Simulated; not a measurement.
CaNi2:

```xyz
6
Lattice="0.0000 3.5627 3.5627 3.5627 0.0000 3.5627 3.5627 3.5627 0.0000" Properties=species:S:1:pos:R:3 pbc="T T T"
Ni    2.6720    2.6720    0.8907
Ni    2.6720    0.8907    2.6720
Ni    0.8907    2.6720    2.6720
Ni    0.8907    0.8907    0.8907
Ca    5.3440    5.3440    5.3440
Ca    3.5627    3.5627    3.5627
```

The cell is a database's computed one.

- Program: an electronic-structure code
- Task: single point
- Functional: PBE
- Potentials or basis: built-in PAW
- Cutoff: 420 eV (not typed: the program's choice for these potentials)
- k mesh: 7 × 7 × 7
- Occupations: fermi-dirac, width 0.05 eV
- Spin: collinear spin, ferromagnetic start
- Starting moments: [1.0, 1.0, 1.0, 1.0, 0.0, 0.0] μB

On this cell: pressure 3.0 GPa; largest force zero by symmetry; net moment 0.00 μB per cell; band gap on the k mesh none (metal or under the smearing width).

The same run follows on a disturbed copy (atoms moved at random, drawn with an rms of 0.05 Å):

```
Ni Ca
1.0
     0.00000    3.56266    3.56266
     3.56266    0.00000    3.56266
     3.56266    3.56266    0.00000
Ni Ca
4 2
Direct
  0.12181 0.12687 0.62665
  0.13053 0.63066 0.12672
  0.61998 0.11807 0.13335
  0.12003 0.12028 0.13217
  0.75571 0.75250 0.74682
  0.50300 0.50275 0.49872
```

**Question.** What changes?

**Answer.** The energy (extrapolated to zero smearing) moves by +3.8 meV/atom; pressure 3.1 GPa; largest force 0.345 eV/Å; net moment 0.00 μB per cell; band gap on the k mesh none (metal or under the smearing width).

Forces in eV/Å, atoms in the order of the input:
```
Ni   0.040  0.085  0.025
Ni  -0.202 -0.077 -0.269
Ni   0.049 -0.098  0.250
Ni   0.038 -0.049  0.285
Ca   0.073  0.056 -0.182
Ca   0.002  0.083 -0.109
```

Stress tensor (GPa, compression positive):
```
 3.11 -0.02  0.06
-0.02  3.00  0.02
 0.06  0.02  3.11
```

Caveats: the starting moments weren't kept.

Cost: of two timed runs behind this (PBE single point; inputs of 6 atoms), the shorter needed 13 s of wall time and the longer 3.7 min, on 2 threads of Arm Neoverse V1. Launch command: `dft run input.yaml --threads 2 --pin off --max-ram 5120MiB --backend cpu --events-out ev --progress --plain --runs-dir out`. The hosts were shared, so the times are rough. The program was a development build.
